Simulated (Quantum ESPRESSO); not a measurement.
Runs of Quantum ESPRESSO 7.5 on LaP. It takes space group Fm-3m (No. 225, cubic). Conventional cell: a = 6.025 Å, b = 6.025 Å, c = 6.025 Å, α = 90.00°, β = 90.00°, γ = 90.00°. Around La (site symmetry m-3m) lie 6 P at 3.01 Å. P (site symmetry m-3m) is surrounded by 6 La at 3.01 Å. 

```csv
task,level,potentials or basis,cell,k mesh,smearing,form of the LDA correlation,iterations,k mesh for the Wannier functions,q mesh,gap on the mesh (eV),pressure (GPa)
phonons,LDA,GBRV 1.5 LDA,relaxed,8 × 8 × 8,cold 0.136 eV,PZ81,-,-,-,none,0.0
single point,PBEsol,GBRV 1.5 PBEsol,as given,8 × 8 × 8,fermi-dirac 0.05 eV,-,-,-,-,none,(a)
phonons,LDA,GBRV 1.5 LDA,relaxed,8 × 8 × 8,cold 0.272 eV,PZ81,-,-,-,none,0.0
Wannier functions,PBEsol,GBRV 1.5 PBEsol,as given,6 × 6 × 6,fermi-dirac 0.05 eV,-,0,5 × 5 × 5,-,none,-1.6
phonons,PBEsol,GBRV 1.5 PBEsol,relaxed,8 × 8 × 8,cold 0.272 eV,-,-,-,-,none,0.0
phonons,PBEsol,GBRV 1.5 PBEsol,relaxed,8 × 8 × 8,gaussian 0.272 eV,-,-,-,-,none,0.0
phonon dispersion,PBEsol,GBRV 1.5 PBEsol,relaxed,8 × 8 × 8,gaussian 0.2 eV,-,-,-,2 × 2 × 2,none,0.0
```

Alike in all rows: no spin polarisation; cutoff (eV) 612.

Estimate the missing entries.

(a) -1.7.

A k mesh can miss the band edges, and the runs leave out spin-orbit coupling on La.

A gap of «none» marks a metal or a gap under the smearing width.

Not every run made on this cell is shown here.

Time and hardware: 7 timed runs behind this needed 34 s to 22 min of wall time each (median 9.5 min), on 1 to 2 threads or MPI ranks of various AMD EPYC, Arm Neoverse and Intel Xeon processors. Among them: PBEsol single point (2 atoms), 34 s on 2 MPI ranks; LDA phonon run (2 runs), 9.4 to 11 min each on one thread. The times give a sense of scale, and aren't a controlled comparison. The hosts were shared with other jobs, which can slow a run.
